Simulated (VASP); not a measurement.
# PtS (P4_2/mmc) in VASP: single point with PBEsol

Aim: the single point of PtS with PBEsol.

All numbers are computed with VASP 6.6.1; they aren't measurements. Logs are shortened: lines on timing, memory, paths and dates and some standing lists are left out, and cuts for length are marked.

### Step 1. Starting point

It takes space group P4_2/mmc (No. 131, tetragonal). The conventional cell has a = 3.474 Å, b = 3.474 Å, c = 6.068 Å, α = 90.00°, β = 90.00°, γ = 90.00°. Pt (site symmetry mmm) has 4 S at 2.31 Å as nearest neighbours. S (site symmetry -4m2) is surrounded by 4 Pt at 2.31 Å.

The cell comes from a database or a generator and needn't be the stable form of this composition.

### Step 2. Single point, PBEsol, non-collinear spin, zero start, spin-orbit coupling

INCAR

```
SYSTEM = PtS
PREC = Accurate
ENCUT = 520
EDIFF = 1E-6
ISMEAR = 0
SIGMA = 0.02
LREAL = .False.
LASPH = .True.
NELM = 100
ALGO = Fast
ISIF = 2
LWAVE = .False.
LCHARG = .True.
LNONCOLLINEAR = .True.
MAGMOM = 0 0 0 0 0 0 0 0 0 0 0 0
LORBIT = 11
LSORBIT = .True.
GGA_COMPAT = .False.
LMAXMIX = 4
GGA = PS
LVHAR = .True.
```

KPOINTS

```
regular mesh
0
Gamma
  10 10 6
  0 0 0
```

POSCAR

```
PtS
1.0
    3.4740500000      0.0000000000      0.0000000000
    0.0000000000      3.4740500000      0.0000000000
    0.0000000000      0.0000000000      6.0683000000
Pt S
2 2
Direct
    0.5000000000      1.0000000000      0.5000000000
    1.0000000000      0.5000000000      0.0000000000
    1.0000000000      0.0000000000      0.7500000000
    0.0000000000      0.0000000000      0.2500000000
```

Potentials or basis: VASP PAW PBE potentials, release 64 (Pt, S).

On the command line:

```sh
> cat potpaw_PBE.64/Pt/POTCAR potpaw_PBE.64/S/POTCAR > POTCAR
> mpirun -np 1 vasp_ncl > vasp.out
```

OUTCAR:

```text
SYSTEM = PtS
   PREC = Accurate
   ENCUT = 520
   EDIFF = 1E-6
   ISMEAR = 0
   LREAL = .False.
   LASPH = .True.
   NELM = 100
   ISIF = 2
   LNONCOLLINEAR = .True.
   LORBIT = 11
   LSORBIT = .True.
   GGA = PS

 ion  position               nearest neighbor table
   1  0.500  0.000  0.500-   3 2.31   4 2.31   3 2.31   4 2.31
   2  0.000  0.500  0.000-   3 2.31   4 2.31   3 2.31   4 2.31
   3  0.000  0.000  0.750-   1 2.31   2 2.31   2 2.31   1 2.31
   4  0.000  0.000  0.250-   1 2.31   2 2.31   2 2.31   1 2.31

  LATTYP: Found a simple tetragonal cell.
 ALAT       =     3.4740500000
 C/A-ratio  =     1.7467509103

  Lattice vectors:

 A1 = (   3.4740500000,   0.0000000000,   0.0000000000)
 A2 = (   0.0000000000,   3.4740500000,   0.0000000000)
 A3 = (   0.0000000000,   0.0000000000,   6.0683000000)

Analysis of symmetry for initial positions (statically):
=====================================================================
 Subroutine PRICEL returns:
 Original cell was already a primitive cell.

 Routine SETGRP: Setting up the symmetry group for a
 simple tetragonal supercell.

 Subroutine GETGRP returns: Found 16 space group operations
 (whereof  8 operations were pure point group operations)
 out of a pool of 16 trial point group operations.

The static configuration has the point symmetry D_2h.
 The point group associated with its full space group is D_4h.

Analysis of symmetry for dynamics (positions and initial velocities):
=====================================================================
 Subroutine PRICEL returns:
 Original cell was already a primitive cell.

 Routine SETGRP: Setting up the symmetry group for a
 simple tetragonal supercell.

 Subroutine GETGRP returns: Found 16 space group operations
 (whereof  8 operations were pure point group operations)
 out of a pool of 16 trial point group operations.

The dynamic configuration has the point symmetry D_2h.
 The point group associated with its full space group is D_4h.

Analysis of structural, dynamic, and magnetic symmetry:
=====================================================================
 Subroutine PRICEL returns:
 Original cell was already a primitive cell.

 Routine SETGRP: Setting up the symmetry group for a
 simple tetragonal supercell.

 Subroutine GETGRP returns: Found 16 space group operations
 (whereof  8 operations were pure point group operations)
 out of a pool of 16 trial point group operations.

The overall configuration has the point symmetry D_2h.
 The point group associated with its full space group is D_4h.

 Subroutine INISYM returns: Found 16 space group operations
 (whereof  8 operations are pure point group operations),
 and found     1 'primitive' translations

----------------------------------------------------------------------------------------

                                     Primitive cell

  volume of cell :      73.2385

  direct lattice vectors                    reciprocal lattice vectors
     3.474050000  0.000000000  0.000000000     0.287848477  0.000000000  0.000000000
     0.000000000  3.474050000  0.000000000     0.000000000  0.287848477  0.000000000
     0.000000000  0.000000000  6.068300000     0.000000000  0.000000000  0.164790798

  length of vectors
     3.474050000  3.474050000  6.068300000     0.287848477  0.287848477  0.164790798

  position of ions in fractional coordinates (direct lattice)
     0.500000000  0.000000000  0.500000000
     0.000000000  0.500000000  0.000000000
     0.000000000  0.000000000  0.750000000
     0.000000000  0.000000000  0.250000000

  ion indices of the primitive-cell ions
   primitive index   ion index
                 1           1
                 2           2
                 3           3
                 4           4

[... 87 lines left out ...]
   EFERMI_NEDOS =   21; number of points for ismear=-14 and -15
   IALGO  =     68    algorithm
   IMIX   =      4    mixing-type and parameters
     AMIX     =   0.40;   BMIX     =  1.00
     AMIX_MAG =   1.60;   BMIX_MAG =  1.00
  volume/ion in A,a.u.               =      18.31       123.56
  Fermi-wavevector in a.u.,A,eV,Ry     =   1.242258  2.347527 20.996574  1.543205
  Thomas-Fermi vector in A             =   2.376620
   LORBIT       =     11    0 simple, 1 ext, 2 COOP (PROOUT), +10 PAW based schemes
   GGA     = PS    functional components
   LHFCALC =     F    Hartree Fock is set to
   AEXX    =    0.0000 exact exchange contribution
   IVDW    =     0    specifies the selected vdW correction
   LEPSILON=     F    determine dielectric tensor
   LRPA    =     F    only Hartree local field effects (RPA)
 RMM-DIIS sequential band-by-band and
 Gauss-broadening in eV      SIGMA  =   0.02
  energy-cutoff  :      520.00
  volume of cell :       73.24
 maximum number of plane-waves:      3982
 NGX is ok and might be reduce to    28
   NGX = 13   NGY = 13   NGZ = 23

 number of electron      32.0000006 magnetization      -0.0000000      0.0000000     -0.0000000

 number of electron      32.0000006 magnetization       0.0000000     -0.0000000      0.0000000

 number of electron      32.0000006 magnetization       0.0000000      0.0000000      0.0000000

 Free energy of the ion-electron system (eV)
  ---------------------------------------------------
  ext. energy  EPLUGINS =         0.00000000
  ---------------------------------------------------
  free energy    TOTEN  =       -25.15800537 eV

  energy without entropy =      -25.15800537  energy(sigma->0) =      -25.15800537

 E-fermi :   7.1300     XC(G=0): -11.1381

 val. band max:        7.0480005327   @ k =   0.5000   0.5000   0.0000
 cond. band min:       7.4276585977   @ k =   0.5000   0.5000   0.0000
 fundamental gap:      0.3796580650
 Fermi energy:         7.1299687649

 k-point     1 :       0.0000    0.0000    0.0000
  band No.  band energies     occupation
      1      -8.7206      1.00000
      2      -8.7206      1.00000
      3      -6.4709      1.00000
      4      -6.4709      1.00000
      5      -2.2155      1.00000
      6      -2.2155      1.00000
[... 1021 lines left out ...]
     39      12.0394      0.00000
     40      12.0461      0.00000

 [... further k-points ...]
[... 5 lines left out ...]
  --------------------------------------------------------------------------------------
  -------------------------------------------------------------------------------------
  Total        0.0114240      0.0114240      0.1184470     -0.0000000      0.0000000      0.0000000
  in kB        0.2499143      0.2499143      2.5911670     -0.0000000      0.0000000      0.0000000
  external PRESSURE =       1.0303319 kB  Pullay stress =       0.0000000 kB

 VOLUME and BASIS-vectors are now :
 -----------------------------------------------------------------------------
  energy-cutoff  :      520.00
  volume of cell :       73.24
      direct lattice vectors                 reciprocal lattice vectors
     3.474050000  0.000000000  0.000000000     0.287848477  0.000000000  0.000000000
     0.000000000  3.474050000  0.000000000     0.000000000  0.287848477  0.000000000
     0.000000000  0.000000000  6.068300000     0.000000000  0.000000000  0.164790798

 POSITION                                       TOTAL-FORCE (eV/Angst)
 -----------------------------------------------------------------------------------
      1.73703      0.00000      3.03415         0.000000      0.000000      0.000000
      0.00000      1.73703      0.00000         0.000000      0.000000      0.000000
      0.00000      0.00000      4.55122         0.000000      0.000000      0.000000
      0.00000      0.00000      1.51707         0.000000      0.000000     -0.000000
 -----------------------------------------------------------------------------------
    total drift:                                0.000000      0.000000      0.000000

  FREE ENERGIE OF THE ION-ELECTRON SYSTEM (eV)
  ---------------------------------------------------
  free  energy   TOTEN  =       -25.1580053750 eV

  energy  without entropy=      -25.1580053750  energy(sigma->0) =      -25.15800537

 Spin-Orbit-Coupling matrix elements

 Ion:    1  E_soc:     -0.6732635
 l=   1
     0.0000000    -0.0256952    -0.0278865
    -0.0256952     0.0000000    -0.0358327
    -0.0278865    -0.0358327     0.0000000
 l=   2
     0.0000000    -0.0128435     0.0000000    -0.0199620    -0.0521117
    -0.0128435     0.0000000    -0.0359633    -0.0236563    -0.0147240
     0.0000000    -0.0359633     0.0000000    -0.0652691     0.0000000
    -0.0199620    -0.0236563    -0.0652691     0.0000000    -0.0226875
    -0.0521117    -0.0147240     0.0000000    -0.0226875     0.0000000
 l=   3
     0.0000000     0.0000000     0.0000000     0.0000000     0.0000000     0.0000000     0.0000000
     0.0000000     0.0000000     0.0000000     0.0000000     0.0000000     0.0000000     0.0000000
     0.0000000     0.0000000     0.0000000     0.0000000     0.0000000     0.0000000     0.0000000
     0.0000000     0.0000000     0.0000000     0.0000000     0.0000000     0.0000000     0.0000000
[... 49 lines left out ...]
 l=   2
     0.0000000     0.0000000     0.0000000     0.0000000     0.0000000
     0.0000000     0.0000000     0.0000000     0.0000000     0.0000000
     0.0000000     0.0000000     0.0000000     0.0000000     0.0000000
     0.0000000     0.0000000     0.0000000     0.0000000     0.0000000
     0.0000000     0.0000000     0.0000000     0.0000000     0.0000000
 l=   3
     0.0000000     0.0000000     0.0000000     0.0000000     0.0000000     0.0000000     0.0000000
     0.0000000     0.0000000     0.0000000     0.0000000     0.0000000     0.0000000     0.0000000
     0.0000000     0.0000000     0.0000000     0.0000000     0.0000000     0.0000000     0.0000000
     0.0000000     0.0000000     0.0000000     0.0000000     0.0000000     0.0000000     0.0000000
     0.0000000     0.0000000     0.0000000     0.0000000     0.0000000     0.0000000     0.0000000
     0.0000000     0.0000000     0.0000000     0.0000000     0.0000000     0.0000000     0.0000000
     0.0000000     0.0000000     0.0000000     0.0000000     0.0000000     0.0000000     0.0000000

 total charge

# of ion       s       p       d       tot
------------------------------------------
    1        0.714   0.625   8.137   9.476
    2        0.714   0.625   8.137   9.476
    3        1.309   2.335   0.000   3.643
    4        1.309   2.335   0.000   3.643
--------------------------------------------------
tot          4.045   5.921  16.273  26.239

 magnetization (x)

# of ion       s       p       d       tot
------------------------------------------
    1        0.000   0.000   0.000   0.000
    2        0.000   0.000   0.000   0.000
    3        0.000   0.000   0.000   0.000
    4        0.000   0.000   0.000   0.000
--------------------------------------------------
tot          0.000   0.000   0.000   0.000

 magnetization (y)

# of ion       s       p       d       tot
------------------------------------------
    1        0.000   0.000   0.000   0.000
    2        0.000   0.000   0.000   0.000
    3        0.000   0.000   0.000   0.000
    4        0.000   0.000   0.000   0.000
--------------------------------------------------
tot          0.000   0.000   0.000   0.000

 magnetization (z)

# of ion       s       p       d       tot
------------------------------------------
    1       -0.000  -0.000  -0.000  -0.000
    2        0.000   0.000   0.000   0.000
    3        0.000   0.000   0.000   0.000
    4        0.000   0.000   0.000   0.000
--------------------------------------------------
tot          0.000  -0.000   0.000   0.000
```

It took 5.3 min on 1 thread of AMD EPYC 9R45 (Zen 5), shared host; peak memory 0.52 GiB.

What came out:

* Free energy: -25.1580 eV
* Pressure: 0.1 GPa
* Net moment: 0.00 μB per cell
* Valence electrons inside the program's atomic spheres: Pt 9.48; S 3.64

Moments on the atoms (μB; x, y, z):
```
Pt  0.00 0.00 0.00
Pt  0.00 0.00 0.00
S   0.00 0.00 0.00
S   0.00 0.00 0.00
```

Caveat: the PAW data sets were made with another functional, which shifts forces and pressure a little.
